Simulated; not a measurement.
# TaNi3 (I4/mmm): single point with PBE

Aim: the single point of TaNi3 with PBE.

All numbers are computed with an electronic-structure code; they aren't measurements. Logs are shortened: lines on timing, memory, paths and dates and some standing lists are left out, and cuts for length are marked.

**1. The crystal as given**

The structure is tetragonal, space group I4/mmm (No. 139). Conventional cell: a = 3.627 Å, b = 3.627 Å, c = 7.455 Å, α = 90.00°, β = 90.00°, γ = 90.00°. Around Ta (site symmetry 4/mmm) lie 12 Ni at 2.56 to 2.60 Å. Ni (site symmetry 4/mmm) is surrounded by 4 Ta at 2.56 Å and 8 Ni at 2.60 Å. Ni (site symmetry -4m2) is surrounded by 8 Ni at 2.56 to 2.60 Å and 4 Ta at 2.60 Å.

**2. Single point, PBE, collinear spin, ferromagnetic start**

Contents of input.yaml:

```yaml
crystal:
  lattice:
    - [-1.8135, 1.8135, 3.7275]
    - [1.8135, -1.8135, 3.7275]
    - [1.8135, 1.8135, -3.7275]
  atoms:
    - { symbol: Ta, position: [0.0, 0.0, 0.0] }
    - { symbol: Ni, position: [0.5, 0.5, 0.0], spin: 2.5 }
    - { symbol: Ni, position: [0.25, 0.75, 0.5], spin: 2.5 }
    - { symbol: Ni, position: [0.75, 0.25, 0.5], spin: 2.5 }
hamiltonian:
  xc: pbe
  pseudopotentials: { kind: paw }
magnetization:
  spin_polarized: true
kpoints:
  mp_grid: { grid: [10, 10, 10] }
scf:
  occupations: { method: fermi_dirac, width: 0.05 }
output:
  forces: true
  stress: true
  eigenvalues: true
```

Potentials or basis: built-in PAW.

The run is started by

```console
$ dft run input.yaml --threads 2 --pin off --max-ram 5120MiB --backend cpu --events-out ev --progress --plain --runs-dir out
```

The log of the run:

```text
Warning: where an SCF of this run starts from atoms to list the orders of its open shells, Ni (sites 1, 2, 3, from 0) starts with 2.00 μB on its 3d shell, in the place of the 2.50 μB that the deck gives it: its open shells can hold no more by Hund's first rule. To start from spheres of the given moment, type scf.initial_density.shell_occupations: []
Warning: RAYON_NUM_THREADS=2 ignored (pool sized by the plan → 2); use --threads N
Engine: dft, x86_64-unknown-linux-gnu
Pseudopotentials: kind: paw
Pseudopotential: Ta, paw, valence charge 13, recommended cutoff 420 eV (normal), Ta.paw
Pseudopotential: Ni, paw, valence charge 18, recommended cutoff 420 eV (normal), Ni.paw
Functional definition: PBE
  parameter kappa = 0.804
  parameter beta = 0.06672455060314922
  exchange = pbe_x(kappa = kappa, mu = beta*pi^2/3)
  correlation = pbe_c(beta = beta)
Crystal: 4 atoms, lattice volume = 49.036 Å³
Basis set: ecut = 420 eV, 977 PW (Γ), exchange–correlation on 64×64×64 points (8 copies of the dense FFT grid, shifted against one another)
Bands: 45, of which v1, the nominal top of the filled ones, is band 34 counted from 1 (33 counted from 0)
Symmetry: 16 space group operations
Space group: I4/mmm (ITA 139), of the structure as read, at distance tolerance 3.7e-5 Å
Magnetic group: BNS 139.531 (UNI 1191), of the structure as read, at distance tolerance 3.7e-5 Å
k-points: 102 of 1000
Non-local potential: Ta, projectors of the file, l = 0: 3, l = 1: 2, l = 2: 2, l = 3: 1
Non-local potential: Ni, projectors of the file, l = 0: 3, l = 1: 2, l = 2: 3, l = 3: 1
PAW form: soft (Blöchl's): semilocal exchange-correlation on the pseudo side does not see the compensation charge
PAW one-centre angular grid: Ta, 590 points (default); XC on 64 Gauss nodes
PAW one-centre angular grid: Ni, 590 points (default); XC on 64 Gauss nodes
Initial density: superposition of atomic densities (chi_scale 0.1, normalization cell)
Starting moments: Σ|m| = 7.5 μB on 3 of 4 sites
Initial wavefunctions: pseudopotential atomic-orbital guess
Functional: x = pbe(κ = 0.804, μ = 0.2195149727645171), c = pbe(β = 0.06672455060314922)
SCF iter   1: F=—  HF=-27451.758324 eV  |F-HF|=—  |Δ(HF+E_count)|=         —  Δρ=2.39e-1 (↑2.39e-1 ↓1.70e-1)  dr2=2.19e0  dr2_m=1.85e1  M=0.495 μB ∫|m|=0.872 μB  β_m=0.30  ethr=3.10e-3  ⟨swp⟩=5.8  Hψ=31078  notcnv=0  defer=2
Mixer restart at iter 1: flushing history
preconditioner: auto → Kerker (q_TF=auto, 2.874 Å⁻¹)  [metal: Δε(μ)=0.008 eV  Ē_g=13.270 eV  σ=0.050 eV  W_gap=0.04  n_scr=14 (ndim 8)  ℏωp=34.0 eV  f_vac=0.000  D(μ)=2.93/eV (n_scr^D=30)]
spin=Collinear: Kerker preconditioning applied to the charge; magnetization (m = ρ↑ − ρ↓) channel mixes plain (no charge-response kernel on spin).
SCF iter   2: F=—  HF=-27450.577563 eV  |F-HF|=—  |Δ(HF+E_count)|=    1.18e0  Δρ=1.73e-1 (↑1.41e-1 ↓1.73e-1)  dr2=1.44e0  dr2_m=1.09e1  M=0.238 μB ∫|m|=0.542 μB  β_m=0.65  ethr=3.10e-3  ⟨swp⟩=2.5  Hψ=14876  notcnv=0  defer=864
SCF iter   3: F=—  HF=-27454.630795 eV  |F-HF|=—  |Δ(HF+E_count)|=    4.05e0  Δρ=1.01e-1 (↑1.01e-1 ↓2.94e-2)  dr2=3.82e0  dr2_m=6.67e-1  M=0.049 μB ∫|m|=0.210 μB  β_m=0.62  ethr=2.15e-3  ⟨swp⟩=3.7  Hψ=20269  notcnv=0  defer=875
SCF iter   4: F=—  HF=-27452.997858 eV  |F-HF|=—  |Δ(HF+E_count)|=    1.63e0  Δρ=2.49e-2 (↑2.49e-2 ↓1.38e-2)  dr2=6.97e-1  dr2_m=1.85e-2  M=-0.014 μB ∫|m|=0.041 μB  β_m=0.66  ethr=2.15e-3  ⟨swp⟩=3.0  Hψ=19293  notcnv=0  defer=899
SCF iter   5: F=—  HF=-27452.889647 eV  |F-HF|=—  |Δ(HF+E_count)|=   1.08e-1  Δρ=7.73e-3 (↑4.09e-3 ↓7.73e-3)  dr2=3.22e-2  dr2_m=9.59e-3  M=0.001 μB ∫|m|=0.039 μB  β_m=0.64  ethr=1.04e-3  ⟨swp⟩=2.0  Hψ=11461  notcnv=0  defer=903
SCF iter   6: F=—  HF=-27452.887686 eV  |F-HF|=—  |Δ(HF+E_count)|=   1.96e-3  Δρ=5.97e-3 (↑5.97e-3 ↓3.87e-3)  dr2=2.45e-2  dr2_m=1.25e-3  M=-0.000 μB ∫|m|=0.020 μB  β_m=0.55  ethr=4.80e-5  ⟨swp⟩=2.2  Hψ=16248  notcnv=0  defer=903
SCF iter   7: F=—  HF=-27452.886288 eV  |F-HF|=—  |Δ(HF+E_count)|=   1.40e-3  Δρ=3.13e-3 (↑3.13e-3 ↓3.12e-3)  dr2=1.10e-2  dr2_m=1.80e-5  M=-0.002 μB ∫|m|=0.010 μB  β_m=0.78  ethr=3.66e-5  ⟨swp⟩=2.3  Hψ=12724  notcnv=0  defer=902
SCF iter   8: F=—  HF=-27452.888163 eV  |F-HF|=—  |Δ(HF+E_count)|=   1.88e-3  Δρ=2.81e-4 (↑2.13e-4 ↓2.81e-4)  dr2=1.26e-4  dr2_m=2.49e-6  M=-0.001 μB ∫|m|=0.004 μB  β_m=0.88  ethr=1.64e-5  ⟨swp⟩=2.0  Hψ=13342  notcnv=0  defer=902
SCF iter   9: F=—  HF=-27452.888154 eV  |F-HF|=—  |Δ(HF+E_count)|=   9.24e-6  Δρ=7.12e-5 (↑7.12e-5 ↓6.74e-5)  dr2=2.93e-6  dr2_m=1.09e-6  M=-0.000 μB ∫|m|=0.001 μB  β_m=0.92  ethr=1.88e-7  ⟨swp⟩=2.1  Hψ=10751  notcnv=0  defer=902
SCF iter  10: F=—  HF=-27452.888157 eV  |F-HF|=—  |Δ(HF+E_count)|=   2.64e-6  Δρ=8.74e-5 (↑8.74e-5 ↓7.02e-5)  dr2=9.45e-6  dr2_m=8.84e-8  M=-0.000 μB ∫|m|=0.000 μB  β_m=0.92  ethr=4.37e-9  ⟨swp⟩=2.3  Hψ=14398  notcnv=0  defer=902
SCF iter  11: F=—  HF=-27452.888156 eV  |F-HF|=—  |Δ(HF+E_count)|=   5.48e-7  Δρ=1.05e-5 (↑1.05e-5 ↓5.07e-6)  dr2=1.06e-7  dr2_m=7.35e-9  M=-0.000 μB ∫|m|=0.000 μB  β_m=0.88  ethr=4.37e-9  ⟨swp⟩=2.0  Hψ=12209  notcnv=0  defer=902
SCF iter  12: F=—  HF=-27452.888156 eV  |F-HF|=—  |Δ(HF+E_count)|=   5.10e-9  Δρ=1.11e-5 (↑9.80e-6 ↓1.11e-5)  dr2=1.44e-7  dr2_m=2.17e-10  M=-0.000 μB ∫|m|=0.000 μB  β_m=0.88  ethr=1.59e-10  ⟨swp⟩=2.0  Hψ=12361  notcnv=0  defer=902
SCF iter  13: F=—  HF=-27452.888156 eV  |F-HF|=—  |Δ(HF+E_count)|=   1.09e-9  Δρ=1.70e-6 (↑1.29e-6 ↓1.70e-6)  dr2=3.64e-9  dr2_m=2.12e-11  M=-0.000 μB ∫|m|=0.000 μB  β_m=0.86  ethr=1.59e-10  ⟨swp⟩=2.0  Hψ=11283  notcnv=0  defer=902
SCF iter  14: F=-27452.888156 eV  HF=-27452.888156 eV  |F-HF|=2.11e-10  |Δ(HF+E_count)|=  3.09e-10  Δρ=3.98e-7 (↑3.67e-7 ↓3.98e-7)  dr2=1.99e-10  dr2_m=3.13e-13  M=-0.000 μB ∫|m|=0.000 μB  ethr=5.44e-12  ⟨swp⟩=8.0  Hψ=37505  notcnv=0
SCF 1 converged in 14 iterations: F = -27452.888156 eV  dr2 = 1.99e-10
WARN: the starting moments were not kept: the SCF closed with an absolute magnetisation of 7.0e-7 μB, where they sum to 7.5 μB in size (3 sites). That is at most 0.1 of that sum. Measured as dr2_m measures the in/out step, that magnetisation stands 2.4e-13 eV from none, at or under the dr2_threshold of 1.0e-7 eV: it is no larger than a step whose dr2_m would equal this threshold. The system may hold no moment; this SCF shows only that its start led to no more than that. To try another start: raise the starting moments (crystal.atoms[].spin, magnetization.per_species, magnetization.initial_magnetization, or on a non-collinear deck that types none of these the spinor_matrix: blocks that start its atoms; where the total moment is fixed, keep their sum and leave initial_magnetization as it is; typed ones take the place of any that the run laid by itself, positive ones on a crystal's lanthanoids without a Hubbard term where scf.initial_density.shell_occupations: [] is typed) or, if the notice of its spin-set hold's release reads "site moments contracting" or "site moments show no strong build", lengthen the hold (scf.mixing.spin_hold: { on: { confirm: 4 } }). Each may lead to a state that holds a moment. A second SCF, from the converged charge density, with the starting moments and any scf.initial_density.shell_occupations laid on it anew, would have followed, and was not run: the deck does not ask for one (magnetization.retry_lost_moments is false, the default). To let it run, set magnetization.retry_lost_moments: true and run the deck again, where that key's refused combinations let it; where memory then withholds it, that run's warning says so.
SCF converged after 14 iterations
Magnetization: -0.0000 μB (33.5000 up, 33.5000 down)
Absolute magnetization: 0.0000 μB (∫|ρ↑−ρ↓|, with the PAW one-centre terms)
Spin contamination: 0.0000 ħ² per cell (⟨S²⟩ above its minimum at these occupations)
Per-site moments (μB) at R_I (Å): [(-8.316606625906374e-8, 1.0579289718374882), (-1.706230573603892e-7, 1.0579289718374882), (9.02925540345277e-8, 1.0579289718374882), (9.029255414942361e-8, 1.0579289718374882)]
Free energy (F): -27452.888156 eV
Harris-Foulkes:  -27452.888156 eV  (|F-HF|=2.11e-10)
Internal energy: -27452.876568 eV  (E = F + TS)
E sigma→0 (E₀):  -27452.882362 eV
Entropy (-TS):   -0.011588 eV (-2.897 meV/atom)
Fermi energy:    19.372386 eV
--- Per-component energies (eV) ---
  E_band       = -904.527731
  E_kinetic    = 1216.897571
  E_local      = -11427.611083  (includes V_loc(G=0)·N_el)
  E_nonlocal   = 1917.508181
  E_hartree    = 4805.440008
  E_xc         = -474.990484
  E_vxc        = -534.954408  (∫ρ·V_xc dr)
  E_paw        = -13284.652279  (= ΣΔE_a)
  E_vpaw       = -1687.251129  (= ΣTr[D̂ρ^β])
  E_aug_tail   = 0.001725  (compensation charges beyond the density's cutoff)
  E_ewald      = -10205.470208
  E_smearing   = -0.011588  (= −TS)
  E_closure    = 0.000000  (closes the sum)
  Σ components = -27452.888156   (vs F -27452.888156, Δ=0.00e0)
--- Forces (eV/Å), atoms counted from 1 ---
  atom   1  Ta     0.00000000     0.00000000     0.00000000
  atom   2  Ni     0.00000000    -0.00000000     0.00000000
  atom   3  Ni     0.00000000     0.00000000     0.00000000
  atom   4  Ni     0.00000000    -0.00000000     0.00000000
  max |Σ_I F_I| component: 1.39e-17 eV/Å
--- Stress (GPa, compression-positive) ---
        2.196520       0.000000       0.000000
        0.000000       2.196520      -0.000000
        0.000000      -0.000000       2.839651
  P = ⅓ Tr σ = 2.4109 GPa (24.109 kbar)
--- Band table (eV; the first three rows and the last of 204) ---
  k-point 0 ↑: bands = ["-83.9630", "-83.9446", "-83.9419", "-48.7525", "-44.4503", "-44.4503", "-44.4072", "-44.3826", "-44.3592", "-44.3592", "-44.2816", "-44.2816", "-44.1465", "-15.2605", "-15.2605", "-15.2577", "10.1893", "14.4643", "15.0269", "15.2491", "15.9661", "16.5909", "16.5909", "16.7087", "16.7087", "17.1461", "17.4349", "17.4349", "17.8951", "18.1411", "18.4544", "19.0513", "20.4732", "20.4990", "20.6716", "20.6716", "21.4169", "23.0855", "27.0206", "27.0206", "27.7782", "29.3113", "29.7818", "29.7818", "30.5128"]
  k-point 1 ↑: bands = ["-83.9622", "-83.9447", "-83.9426", "-48.7525", "-44.4524", "-44.4500", "-44.4056", "-44.3811", "-44.3606", "-44.3513", "-44.2896", "-44.2811", "-44.1466", "-15.2709", "-15.2668", "-15.2573", "10.4770", "14.6419", "15.2243", "15.3593", "16.0646", "16.2866", "16.5350", "16.7203", "16.7954", "17.2173", "17.3575", "17.4659", "17.9209", "18.1437", "18.3896", "18.9284", "19.5096", "20.2649", "20.5331", "20.6260", "22.2593", "22.7815", "26.9139", "27.0678", "27.3866", "27.8712", "30.5036", "30.5092", "31.8407"]
  k-point 2 ↑: bands = ["-83.9598", "-83.9452", "-83.9445", "-48.7522", "-44.4577", "-44.4495", "-44.4016", "-44.3777", "-44.3643", "-44.3307", "-44.3105", "-44.2799", "-44.1471", "-15.2948", "-15.2832", "-15.2561", "11.2957", "15.0888", "15.6010", "15.6210", "15.7751", "16.1054", "16.3500", "16.9376", "17.0428", "17.2903", "17.3577", "17.5866", "17.7711", "18.0962", "18.2253", "18.3414", "18.7809", "19.7973", "20.3739", "20.5184", "21.1880", "24.0363", "26.0694", "26.1632", "27.2054", "28.1164", "29.1828", "30.7347", "32.4327"]
  k-point 101 ↓: bands = ["-83.9568", "-83.9507", "-83.9419", "-48.7546", "-44.4562", "-44.4562", "-44.3954", "-44.3816", "-44.3515", "-44.3515", "-44.2834", "-44.2834", "-44.1556", "-15.2770", "-15.2594", "-15.2594", "12.6334", "13.4969", "14.0302", "14.9749", "15.2814", "15.2814", "16.0275", "16.3282", "17.3829", "17.9276", "17.9276", "17.9395", "18.4496", "18.4496", "18.5322", "18.6010", "19.0504", "21.0282", "21.8659", "21.9721", "21.9721", "22.3131", "22.3131", "22.9106", "29.8725", "30.5628", "31.8921", "31.8921", "32.0281"]
```

Wall time 42 s (2 threads of Intel Xeon at 2.70GHz, shared host); peak memory 0.68 GiB.

What came out:

```yaml
Free_energy: -27452.8882 eV
Pressure: 2.4 GPa
Band_gap_on_the_k_mesh: none (metal or under the smearing width)
Net_moment: 0.00 μB per cell
Absolute_moment: 0.00 μB per cell
```

Levels at points of the mesh, in eV from the Fermi level:
Spin up:
```
              k point  band 30  band 31  band 32  band 33  band 34  band 35  band 36  band 37
   (0.00, 0.00, 0.00)    -1.23    -0.92    -0.32     1.10     1.13     1.30     1.30     2.04
  (0.00, 0.00, -0.50)    -1.28    -1.17    -0.72    -0.30     0.16     0.88     0.97     1.43
  (0.00, -0.50, 0.00)    -1.42    -1.36    -0.92    -0.77    -0.47     0.31     1.92     2.36
(-0.50, -0.50, -0.50)    -0.92    -0.84    -0.77    -0.32     1.66     2.49     2.60     2.60
```
Spin down:
| k point | band 29 | band 30 | band 31 | band 32 | band 33 | band 34 | band 35 | band 36 | band 37 | band 38 |
| --- | --- | --- | --- | --- | --- | --- | --- | --- | --- | --- |
| (0.00, 0.00, 0.00) | -1.48 | -1.23 | -0.92 | -0.32 | 1.10 | 1.13 | 1.30 | 1.30 | 2.04 | 3.71 |
| (0.00, 0.00, -0.50) | -1.57 | -1.28 | -1.17 | -0.72 | -0.30 | 0.16 | 0.88 | 0.97 | 1.43 | 1.85 |
| (0.00, -0.50, 0.00) | -1.56 | -1.42 | -1.36 | -0.92 | -0.77 | -0.47 | 0.31 | 1.92 | 2.36 | 2.86 |
| (-0.50, -0.50, -0.50) | -0.92 | -0.92 | -0.84 | -0.77 | -0.32 | 1.66 | 2.49 | 2.60 | 2.60 | 2.94 |

Caveat: the starting moments collapsed, and a magnetic state may lie lower; the starting moments weren't kept.
